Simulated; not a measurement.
# GdTaO4 (P2/c): which electronic and magnetic state is lowest

The task here is to estimate one member of a computed series from the others.

Program: an electronic-structure code. Level of theory: DFT PBE, scalar-relativistic, plane waves, PAW. These are calculated values, not measurements.

4 further runs of the same task are left out: 2 that didn't finish, 2 set aside as unsound or not needed.

**The system as given**

The structure is monoclinic, space group P2/c (No. 13). The conventional cell has a = 5.197 Å, b = 5.585 Å, c = 5.386 Å, α = 90.00°, β = 96.70°, γ = 90.00°. Gd (site symmetry 2) is surrounded by 8 O at 2.33 to 2.60 Å. Ta (site symmetry 2) has 6 O at 1.88 to 2.22 Å as nearest neighbours. O (site symmetry 1) is surrounded by 2 Ta at 2.00 to 2.22 Å and 2 Gd at 2.37 to 2.60 Å. O (site symmetry 1) is surrounded by 1 Ta at 1.88 Å and 2 Gd at 2.33 to 2.42 Å.

Structure file:

```
Gd Ta O
1.0
     5.16182    0.00000    0.60596
     0.00000    5.58494    0.00000
     0.00051    0.00000    5.38584
Gd Ta O
2 2 8
Direct
  0.50000 0.23250 0.25000
  0.50000 0.76750 0.75000
  0.00000 0.68928 0.25000
  0.00000 0.31072 0.75000
  0.22765 0.56565 0.49622
  0.77235 0.56565 0.00378
  0.77235 0.43435 0.50378
  0.22765 0.43435 0.99622
  0.24788 0.90886 0.10486
  0.75212 0.90886 0.39514
  0.75212 0.09114 0.89514
  0.24788 0.09114 0.60486
```

An earlier run at PBE left this cell at 12.939 Å³/atom and 0.00 GPa (6×6×6 mesh), gap on the mesh 3.33 eV, moments in the atoms' spheres Gd 6.82 μB.

Set-up of the first run:

The input, input.yaml:

```yaml
crystal:
  lattice:
    - [5.16182484, 0.0, 0.6059559575]
    - [0.0, 5.5849388861, 0.0]
    - [0.0005070662, 0.0, 5.3858390038]
  atoms:
    - { symbol: Gd, position: [0.5, 0.2324985735, 0.25] }
    - { symbol: Gd, position: [0.5, 0.7675014265, 0.75] }
    - { symbol: Ta, position: [0.0, 0.6892751267, 0.25] }
    - { symbol: Ta, position: [0.0, 0.3107248733, 0.75] }
    - { symbol: O, position: [0.2276536668, 0.5656474638, 0.4962207806] }
    - { symbol: O, position: [0.7723463332, 0.5656474638, 0.0037792194] }
    - { symbol: O, position: [0.7723463332, 0.4343525362, 0.5037792194] }
    - { symbol: O, position: [0.2276536668, 0.4343525362, 0.9962207806] }
    - { symbol: O, position: [0.2478801397, 0.9088604948, 0.1048562489] }
    - { symbol: O, position: [0.7521198603, 0.9088604948, 0.3951437511] }
    - { symbol: O, position: [0.7521198603, 0.0911395052, 0.8951437511] }
    - { symbol: O, position: [0.2478801397, 0.0911395052, 0.6048562489] }
basis:
  ecutwfc: 420
  ecutrho_ratio: 4
kpoints:
  mp_grid: { grid: [6, 6, 6] }
hamiltonian:
  xc: pbe
scf:
  occupations: { method: gaussian, width: 0.05 }
output:
  forces: true
  stress: true
  eigenvalues: true
```

On the command line:

```
$ dft run input.yaml --threads 4 --pin off --max-ram 8192MiB --backend cpu --events-out ev --progress --plain --runs-dir out
```

Among the steps run: No spin polarisation; Antiferromagnetic in the cell, signs +-; Small parallel starting moments.

One of the session's tables, all rows but one given; the rest of the session is left out.

It belongs to the step «The magnetic starts side by side». 

| start | from the base state (meV/atom) | pressure (GPa) |
| --- | --- | --- |
| ferromagnetic | 0.0 | 0.00 |
| no spin polarisation | 1370.2 | -0.93 |
| antiferromagnetic in the cell, signs +- | ? | ? |
| small parallel starting moments | 0.0 | 0.00 |

Estimate the missing values for antiferromagnetic in the cell, signs +-.

The run gave: from the base state (meV/atom): -0.3; pressure (GPa): -0.02. In the column «from the base state (meV/atom)» it is the lowest.

To keep in mind: Only a few orders and starts were tried, so a lower state isn't excluded. Warnings in the runs' records: given moment on shells.

Wall times with 12 atoms in the input, where recorded: PBE single point (3 runs), 32 to 89 s each; PBE cell relaxation, 12 min. They ran on 4 threads of Arm Neoverse V2. The times give a sense of scale, and aren't a controlled comparison. The hosts were shared, and the program was a development build.
